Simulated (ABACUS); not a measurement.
HgTe:

```
Hg Te
1.0
     0.00000    3.18000    3.18000
     3.18000    0.00000    3.18000
     3.18000    3.18000    0.00000
Hg Te
1 1
Direct
  0.00000 0.00000 0.00000
  0.50000 0.50000 0.50000
```

Measurements of this composition are mostly on another form, of space group No. 216.

- Program: ABACUS 3.10.1
- Task: single point
- Functional: PBE
- Potentials or basis: PseudoDojo NC SR 0.4.1 PBE standard
- Cutoff: 1361 eV
- Density cutoff: 5442 eV
- Basis: DZP LCAO (the cutoffs set its grid)
- k mesh: 7 × 7 × 7
- Occupations: fermi-dirac, width 0.05 eV
- Spin: no spin polarisation

On this cell: pressure -3.3 GPa; largest force zero by symmetry; band gap on the k mesh none (metal or under the smearing width).

The same run follows on a disturbed copy (atoms moved at random, drawn with an rms of 0.05 Å):

```
Hg Te
1.0
     0.00000    3.18000    3.18000
     3.18000    0.00000    3.18000
     3.18000    3.18000    0.00000
Hg Te
1 1
Direct
  0.98352 0.01582 0.01322
  0.50324 0.50903 0.48898
```

What changes?

The energy (extrapolated to zero smearing) moves by +2.8 meV/atom; pressure -3.2 GPa; largest force 0.105 eV/Å; band gap on the k mesh none (metal or under the smearing width).

Forces in eV/Å, atoms in the order of the input:
```
Hg  -0.098 -0.013  0.037
Te   0.098  0.013 -0.037
```

Stress tensor (GPa, compression positive):
```
-3.00 -0.01  0.02
-0.01 -3.31  0.00
 0.02  0.00 -3.26
```

Caveats: the atomic orbitals were generated for these runs and aren't a published set; the basis of atomic orbitals isn't converged, which shifts pressures, moduli and gaps.

Cost: of two timed runs behind this (PBE single point; inputs of 2 atoms), the shorter took 5.4 s of wall time and the longer 8 s, on 4 MPI ranks of AMD EPYC 7B13 (Zen 3). Launch command: `OMP_NUM_THREADS=1 mpirun -np 4 abacus > log`. The hosts were shared, so the times are rough.
